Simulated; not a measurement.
NbAs2: computed properties

Theory: DFT PBE, scalar-relativistic, plane waves, PAW.

Plane waves to 420 eV, a k mesh through Γ of 12×12×6 on the computed 6-atom cell and Gaussian smearing (0.10 eV); no spin polarisation.

The structure is relaxed at this level of theory with its symmetry kept. Whether it is the stable form of this composition wasn't checked.

Symmetry: C2/m, No. 12, monoclinic system. Conventional cell: a = 9.435 Å, b = 3.411 Å, c = 7.868 Å, α = 90.00°, β = 119.40°, γ = 90.00°. Nb (site symmetry m) has 8 As at 2.68 to 2.76 Å and 1 Nb at 3.05 Å as nearest neighbours. Around As (site symmetry m) lie 1 As at 2.48 Å and 3 Nb at 2.68 to 2.69 Å. As (site symmetry m) is surrounded by 5 Nb at 2.72 to 2.76 Å and 3 As at 3.00 to 3.08 Å.

```
Volume per atom                                                   : 18.38 Å³
Formation energy from the elements' standard states (uncorrected) : -0.538 eV/atom
Kohn–Sham band gap                                                : none (metal)
Density of states at the Fermi level                              : 0.37 states/eV per cell
Löwdin character within 0.5 eV of the Fermi level                 : Nb 4d 62 %, As 4p 32 %
Bader charges (e)                                                 : Nb (2 in the cell) 1.16, As (2 in the cell) -0.43, As (2 in the cell) -0.73
```

Time and hardware: 3 timed runs behind this needed 4.8 s to 8 min of wall time each, on one thread of AMD EPYC (Zen 3), where recorded. For example: PBE single point, 8 min. Launch command of the longest: `dft run input.yaml --threads 1 --pin off --max-ram 2560MiB --backend cpu --events-out ev --progress --plain --runs-dir out`. Some hosts were shared, and the program was a development build.
